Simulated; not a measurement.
## SrSi: what symmetry allows forces and stress to be

```
CELL_PARAMETERS angstrom
2.34388 -5.99283 0.09891
2.34388 5.99283 -0.09891
0.00000 -0.07054 4.29545
ATOMIC_POSITIONS crystal
Sr 0.63570 0.36430 0.76734
Sr 0.36017 0.63983 0.16121
Si 0.95272 0.04728 0.78482
Si 0.05140 0.94860 0.28663
```

These are results of an electronic-structure code, DFT PBEsol, scalar-relativistic, plane waves, PAW, not measurements.

Cutoff 420 eV; k points 8×8×8 on the computed 4-atom cell (Γ-centred); Gaussian smearing, width 0.10 eV; no spin polarisation.

This distorted cell has space group Cm, with 2 operations.

Problem. Without a calculation: in which directions can each atom feel a force?

Solution. A force must be left unchanged by every operation that keeps its atom in place, so it lies in the space that those operations leave fixed. Atoms that the group maps onto each other feel forces of one size.
```json
{"atom": "Sr1", "site symmetry": "m", "operations at the site": "2", "equivalent to atom": "1", "allowed force (Cartesian)": "in the plane normal to (1.00, 0.00, 0.00)"}
{"atom": "Sr2", "site symmetry": "m", "operations at the site": "2", "equivalent to atom": "2", "allowed force (Cartesian)": "in the plane normal to (1.00, 0.00, 0.00)"}
{"atom": "Si3", "site symmetry": "m", "operations at the site": "2", "equivalent to atom": "3", "allowed force (Cartesian)": "in the plane normal to (1.00, 0.00, 0.00)"}
{"atom": "Si4", "site symmetry": "m", "operations at the site": "2", "equivalent to atom": "4", "allowed force (Cartesian)": "in the plane normal to (1.00, 0.00, 0.00)"}
```

That leaves 8 independent force components of 12, tied by 2 conditions that the forces sum to zero, so 6 remain. A relaxation in this cell that keeps the symmetry moves the atoms in these directions alone.

Problem. And the stress tensor?

Solution. It must be invariant under the point group, which leaves 4 independent components: xz, xy vanish.

Problem. Do the computed values obey this?

Solution. Yes. Forces (eV/Å):
```
Sr1  0.000  0.017 -0.223
Sr2  0.000  0.070  1.130
Si3  0.000  0.620 -0.520
Si4  0.000 -0.708 -0.387
```

Stress (GPa, compression positive, xx yy zz yz xz xy): -0.82 -2.12 -3.02 1.63 0.00 0.00. The program imposes the same operations on density, forces and stress, so this confirms the analysis and is no independent test of the calculation.

Timing: the PBEsol single point behind this (4 atoms in its input) took 35 s on one thread (processor not recorded). Command: `dft run input.yaml --threads 1 --pin off --max-ram 1331MiB --backend cpu --events-out ev --progress --plain --runs-dir out`. The program was a development build.
